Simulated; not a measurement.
**MgSe under compression and expansion**

```xyz
4
Lattice="4.2215 0.0000 0.0000 -2.1107 3.6559 0.0000 0.0000 0.0000 6.8167" Properties=species:S:1:pos:R:3 pbc="T T T"
Mg    2.1107    1.2186    3.3969
Mg    0.0000    2.4373    6.8052
Se    2.1107    1.2186    5.9761
Se    0.0000    2.4373    2.5678
```

The cell is the one relaxed in the Materials Project (mp-1018040), not relaxed further here; entries there can be hypothetical.

Levels of theory: DFT, PBEsol, all-electron LAPW, scalar-relativistic; DFT, PBEsol, PAW with the program's default frozen-core files, scalar-relativistic.

For LAPW: a Γ-centred 7×7×4 k mesh, Fermi–Dirac smearing of 0.01 eV, basis error target 0.5 meV/atom, no spin polarisation. PAW takes a cutoff of 420 eV at this cell (files made with PBE, cores remade for this functional). The runs share mesh, smearing and spin set-up. Plane-wave (PAW) pressures include the program's estimate of the Pulay term.

The cell above is scaled evenly, with fractional coordinates and shape held.

Question: Estimate the equilibrium volume and bulk modulus that LAPW (all electrons) gives for this fixed shape.

Answer: V0 = 26.15 Å³/atom, B0 = 48 GPa, B0′ = 4.1, from a third-order Birch–Murnaghan fit to these pressures:
| V/V(cell) | V (Å³/atom) | P, LAPW (GPa) | P, PAW (GPa) | gap on the k mesh, LAPW (eV) | free energy over the lowest listed, PAW (meV/atom) |
| --- | --- | --- | --- | --- | --- |
| 0.9400 | 24.723 | 3.00 | 3.01 | 2.79 | 12.8 |
| 0.9600 | 25.249 | 1.80 | 1.81 | 2.69 | 4.9 |
| 0.9800 | 25.775 | 0.71 | 0.73 | 2.60 | 0.8 |
| 0.9900 | 26.038 | 0.21 | 0.22 | 2.56 | 0.0 |
| 1.0000 | 26.301 | -0.26 | -0.25 | 2.52 | 0.0 |
| 1.0100 | 26.564 | -0.72 | -0.71 | 2.48 | 0.8 |
| 1.0200 | 26.827 | -1.15 | -1.14 | 2.44 | 2.3 |
| 1.0400 | 27.353 | -1.95 | -1.94 | 2.36 | 7.4 |
| 1.0600 | 27.879 | -2.67 | -2.66 | 2.28 | 15.0 |

PAW's V0 lies 0.02 % from the all-electron value and its B0 0.0 %. With shape and internal coordinates held, B0 is an upper bound to the relaxed modulus.

Run times: 17 timed runs behind this (inputs of 4 atoms) took 7.3 to 80 s of wall time each (median 58 s), on one thread of Arm Neoverse V1. Launch command: `dft run input.yaml --threads 1 --pin off --max-ram 6144MiB --backend cpu --events-out ev --progress --plain --runs-dir out`. The hosts were shared, and the program was a development build.
